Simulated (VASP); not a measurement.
## LaTiO3 under changes of volume

One of the cells (12.288 Å³/atom); the others are scaled copies at fixed shape and fractional positions:

```
La Ti O
1.0
     3.94596    0.00000    0.00000
     0.00000    3.94596    0.00000
     0.00000    0.00000    3.94596
La Ti O
1 1 3
Direct
  0.00000 0.00000 0.00000
  0.50000 0.50000 0.50000
  0.50000 0.00000 0.50000
  0.00000 0.50000 0.50000
  0.50000 0.50000 0.00000
```

Measurements of this composition are mostly on another form, of space group No. 62.

```yaml
Program: VASP 6.6.1
Functional: PBEsol
Potentials_or_basis: VASP PAW PBE potentials, release 64 (La, Ti_sv, O)
Cutoff: 520 eV
k_mesh: 7 × 7 × 7
Occupations: fermi-dirac, width 0.05 eV
Spin: no spin polarisation
```

```tsv
volume (Å³/atom)	energy over the lowest point (meV/atom)	pressure (GPa)
11.324	20.62	11.6
11.565	?	?
11.806	0.00	2.0
12.288	5.24	-5.6
12.529	15.94	-8.9
12.770	31.27	-11.8
```

Q: What does the run at 11.565 Å³/atom give?

A: Energy over the lowest point 6.70 meV/atom; pressure 6.5 GPa.

Worked out: A Birch-Murnaghan fit of order 3 (a polynomial in V^(-2/3)) to the other rows has its minimum at 11.94 Å³/atom with B0 = V·E''(V) = 200 GPa and B' = 4.4. It gives 6.71 meV/atom at 11.565 Å³/atom, against the run's 6.70, and -dE/dV = 6.8 GPa, against 6.5.

Energies are extrapolated to zero smearing.

Caveats: the PAW data sets were made with another functional, which shifts forces and pressure a little; an odd number of electrons without spin polarisation forces a metal; a magnetic or distorted state may lie lower.

Timing: 6 timed runs behind this (PBEsol equation of state; inputs of 5 atoms) took 39 to 46 s of wall time each (median 42 s), on 2 MPI ranks of AMD EPYC 7R43 (Zen 3). Launch command: `mpirun -np 2 vasp_std > vasp.out`. The hosts were shared with other jobs.
